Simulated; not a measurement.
**From the elastic tensor of GaIr at 8 GPa (stress–strain coefficients) to moduli and sound speeds**

The calculation used an electronic-structure code, DFT PBEsol, scalar-relativistic, plane waves, PAW. Settings: 420 eV plane-wave cutoff, Γ-centred 14×14×14 mesh, Fermi-Dirac smearing of 0.15 eV. No spin polarisation.

Symmetry: Pm-3m, No. 221, cubic system. The conventional cell has a = 2.990 Å, b = 2.990 Å, c = 2.990 Å, α = 90.00°, β = 90.00°, γ = 90.00°. Around Ga (site symmetry m-3m) lie 8 Ir at 2.59 Å. Ir (site symmetry m-3m) has 8 Ga at 2.59 Å as nearest neighbours.

In a metal, frequencies and elastic constants depend on the k mesh and the smearing, soft modes and shear constants most. Spin–orbit coupling is left out, which can shift energies with elements as heavy as these. Other phases may be more stable at this pressure.

Relaxed-ion constants (GPa, on the Cartesian axes of the calculation):
```
327.1 258.7 258.7   0.0   0.0   0.0
258.7 327.1 258.7   0.0   0.0   0.0
258.7 258.7 327.1   0.0   0.0   0.0
  0.0   0.0   0.0  91.1   0.0   0.0
  0.0   0.0   0.0   0.0  91.1   0.0
  0.0   0.0   0.0   0.0   0.0  91.1
```

Density 16.276 g/cm³; 2 atoms in 26.72 Å³.

The values that follow are for a polycrystal of randomly turned grains, by Hill's mean where one number stands. In a crystal this anisotropic the Voigt and Reuss bounds lie far apart, so Hill's mean and the sound speeds and Debye temperature from it are rough.

With S = C⁻¹: B_V = (C11+C22+C33+2(C12+C13+C23))/9, G_V = (C11+C22+C33−C12−C13−C23+3(C44+C55+C66))/15, 1/B_R = S11+S22+S33+2(S12+S13+S23), 15/G_R = 4(S11+S22+S33−S12−S13−S23)+3(S44+S55+S66); Hill is their mean. Then v_l = √((B+4G/3)/ρ), v_t = √(G/ρ), v_m = [(2/v_t³+1/v_l³)/3]^(−1/3) and Θ = (ħ/k_B)·v_m·(6π²n/V)^(1/3) for n atoms in the volume V; E = 9BG/(3B+G), ν = (3B−2G)/(2(3B+G)) and A^U = 5G_V/G_R + B_V/B_R − 6.

```
Bulk modulus, Voigt / Reuss / Hill          : 281.5 / 281.5 / 281.5 GPa
Shear modulus, Voigt / Reuss / Hill         : 68.3 / 54.7 / 61.5 GPa
Young's modulus                             : 172 GPa
Poisson ratio                               : 0.398
Pugh ratio B/G                              : 4.58
Universal anisotropy index                  : 1.25
Longitudinal and transverse sound speeds    : 4726 and 1944 m/s
Debye temperature from the mean sound speed : 276 K
```

Cost: 1 run of about 1 core-minutes, on Arm Neoverse V2 (shared hosts).